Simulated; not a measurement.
A first try at a convergence test of the k-point mesh of Rb2PdC2, space group P-3m1, using the program's Python interface.

`kconv_rb2pdc2.py`
```python
import csv

import dft as az

rb2pdc2 = (
    az.Lattice.from_parameters(5.3581, 5.3581, 5.2888, alpha=90, beta=90, gamma=120)
    .space_group(164)
    .atom("Rb", (1 / 3, 2 / 3, 0.2775))
    .atom("Pd", (0.0, 0.0, 0.0))
    .atom("C", (0.0, 0.0, 0.3809))
)

job = (
    rb2pdc2.calculation()
    .functional(az.Functional.LDA)
    .occupations("Fermi-Dirac", width=0.1)
    .basis(60)
    .scf(max_iterations=55)
)

rows = []
for value in [0.8, 0.6, 0.5, 0.4, 0.33]:
    report = job.kpoints(spacing=value).run().report
    rows.append((value, report["free_energy_ev"] / len(report["lattice"]["sites"]), report["n_iterations"], report["n_kpoints"]))

with open("kconv.csv", "w", newline="") as handle:
    writer = csv.writer(handle)
    writer.writerow(["spacing (1/A)", "F/atom (eV)", "iterations", "k-points"])
    writer.writerows([round(v, 5) if isinstance(v, float) else v for v in row] for row in rows)

for row in rows[:-1]:
    shift = 1000 * (row[1] - rows[-1][1])
    print(f"{row[0]}: {shift:+.2f} meV/atom" + ("  (within 2 meV)" if abs(shift) < 2 else ""))
```

```console
$ python kconv_rb2pdc2.py
DeckWarning: basis.ecutwfc = 60 eV is below the records' recommended 420 eV, and the density's cutoff is lower with it unless basis.ecutrho_ratio is high enough to keep the records' density cutoff: compare with a run at a higher cutoff
0.8: -1169.65 meV/atom
0.6: -51.10 meV/atom
0.5: -2028.67 meV/atom
0.4: +305.85 meV/atom
```
(Warnings from the package without file and line.)

No error stopped it. What is wrong with the input all the same?

The fault: the plane-wave cutoff is far below what the potentials need. The correction:

```diff
--- before
+++ after
@@ -16,3 +16,3 @@
     .occupations("Fermi-Dirac", width=0.1)
-    .basis(60)
+    .basis(38 * az.Ry)
     .scf(max_iterations=55)
```

After the fix:

Output of `python kconv_rb2pdc2.py`:
```text
0.8: +53.30 meV/atom
0.6: +45.11 meV/atom
0.5: -9.51 meV/atom
0.4: -9.25 meV/atom
```

It writes `kconv.csv`:
```csv
spacing (1/A),F/atom (eV),iterations,k-points
0.8,-2734.27267,7,4
0.6,-2734.28086,7,6
0.5,-2734.33548,7,7
0.4,-2734.33522,7,9
0.33,-2734.32597,8,17
```

Reading the output:
- Spin is left out of this run.
- The structure is a deposited one; some such entries were measured under pressure or heat, so a shift against it needn't be the functional's error alone.
- Shifts are counted from the finest mesh, which is itself no proven limit.
- The whole script took 11 s on 1 thread of Arm Neoverse V1 (shared host), peak memory 0.44 GiB.
